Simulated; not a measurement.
Method: DFT PBE+D3(BJ), scalar-relativistic, plane waves, PAW. Settings: cutoff 420 eV, Γ-centred meshes spaced at most about 0.3 Å⁻¹ (2π included), Gaussian smearing. No spin polarisation.

Each guess is relaxed in cell and atoms at zero pressure, on a coarse mesh first where it starts far from rest and then on a converged one. The steps can't lower the symmetry of the start, but it can rise. Energies are static (0 K, no zero-point motion).

This guess for InP isn't its lowest structure:

Space group P-6m2 (No. 187). a = 4.022 Å, b = 4.022 Å, c = 8.261 Å, α = 90.00°, β = 90.00°, γ = 120.00°
| atom | site | symmetry | x | y | z |
| --- | --- | --- | --- | --- | --- |
| In | 2g | 3m. | 0.0000 | 0.0000 | 0.1672 |
| P | 2i | 3m. | 0.6667 | 0.3333 | 0.3093 |

Task: What does it relax into?

Result: P-6m2 at 28.9 Å³/atom → P-6m2 at 25.7 Å³/atom. Conventional cell: a = 4.130 Å, c = 6.958 Å. Around In lie 3 P at 2.58 Å and 1 In at 2.79 Å; around P lie 1 P at 2.22 Å and 3 In at 2.58 Å.

```cif
data_structure
_symmetry_space_group_name_H-M 'P-6m2'
_symmetry_Int_Tables_number 187
_cell_length_a 4.1304
_cell_length_b 4.1304
_cell_length_c 6.9582
_cell_angle_alpha 90.000
_cell_angle_beta 90.000
_cell_angle_gamma 120.000
_cell_volume 102.80
loop_
_atom_site_label
_atom_site_type_symbol
_atom_site_symmetry_multiplicity
_atom_site_Wyckoff_symbol
_atom_site_fract_x
_atom_site_fract_y
_atom_site_fract_z
_atom_site_occupancy
In1 In 2 g 0.00000 0.00000 0.20073 1
P1 P 2 i 0.66667 0.33333 0.34060 1
```

Task: Compare it with the lowest InP structure at this level.

Result: It lies 112 meV/atom above the lowest of the 3 forms computed, a structure that the Crystallography Open Database (COD) lists, of the zinc blende type. Space group F-43m (No. 216), cubic, a = 5.894 Å. In has 4 P at 2.55 Å; P has 4 In at 2.55 Å. That form has 25.6 Å³/atom and a gap of 0.62 eV on its mesh; the guess's end has 0.50 eV. Counting P atoms around In (those within 1.25 times the shortest such distance or 1.15 times the sum of covalent radii), the guess's end has In 3 and the lowest form has In 4. The guess's end holds P–P pairs (shortest 2.22 Å); in the lowest form the shortest P–P distance is 4.17 Å. Shaken at random and relaxed again, the guess's end came back.

Kohn–Sham gaps at this level usually fall short of measured ones. Some structure types and database cells were kept out of the candidates from the start, so a known form may be missing.
